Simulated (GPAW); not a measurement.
The system is FeSi2 (Linzhiite).

```xyz
3
Lattice="2.6840 0.0000 0.0000 0.0000 2.6840 0.0000 0.0000 0.0000 5.1280" Properties=species:S:1:pos:R:3 pbc="T T T"
Fe    0.0000    0.0000    0.0000
Si    1.3420    1.3420    3.7434
Si    1.3420    1.3420    1.3846
```

```yaml
Program: GPAW 26.7.0
Task: relaxation of cell and atoms
Functional: PBEsol
Potentials_or_basis: PAW data sets generated in the run's folder for this functional
Cutoff: 600 eV
Basis: pw
k_mesh: 7 × 7 × 4
Occupations: fermi-dirac, width 0.05 eV
Spin: collinear spin, ferromagnetic start
Starting_moments: "[3.0, 0.0, 0.0] μB"
```

At the start: pressure 0.9 GPa; volume 12.31 Å³/atom.

**Question.** Where does the relaxation end?

**Answer.** Over 5 steps the energy falls by 2.0 meV/atom and the volume is 12.34 Å³/atom (+0.2 %); space group P4/mmm (No. 123, to 0.05 Å); moment 0.13 μB per cell.

Step by step:
| step | energy change (eV) | largest force (eV/Å) | pressure (GPa) | volume (Å³) |
| --- | --- | --- | --- | --- |
| 1 | 0.0000 | 0.3959 | 0.87 | 36.94 |
| 2 | -0.0039 | 0.2100 | 0.44 | 36.98 |
| 3 | -0.0056 | 0.0201 | -0.02 | 37.02 |
| 4 | -0.0057 | 0.0186 | -0.01 | 37.02 |
| 5 | -0.0060 | 0.0014 | 0.08 | 37.02 |

Final structure:
```
Fe Si
1.0
     2.69140    0.00000    0.00000
     0.00000    2.69140    0.00000
     0.00000    0.00000    5.11078
Fe Si
1 2
Direct
  0.00000 0.00000 0.00000
  0.50000 0.50000 0.72782
  0.50000 0.50000 0.27218
```

Caveat: each step starts from the last one's moments, so a moment once lost doesn't come back; the real-space grid changes only in steps as the cell moves.

Time and hardware: the PBEsol cell relaxation behind this (3 atoms in its input) took 2.1 min of wall time on one thread of Arm Neoverse V1. The host was shared with other jobs, which can slow a run.
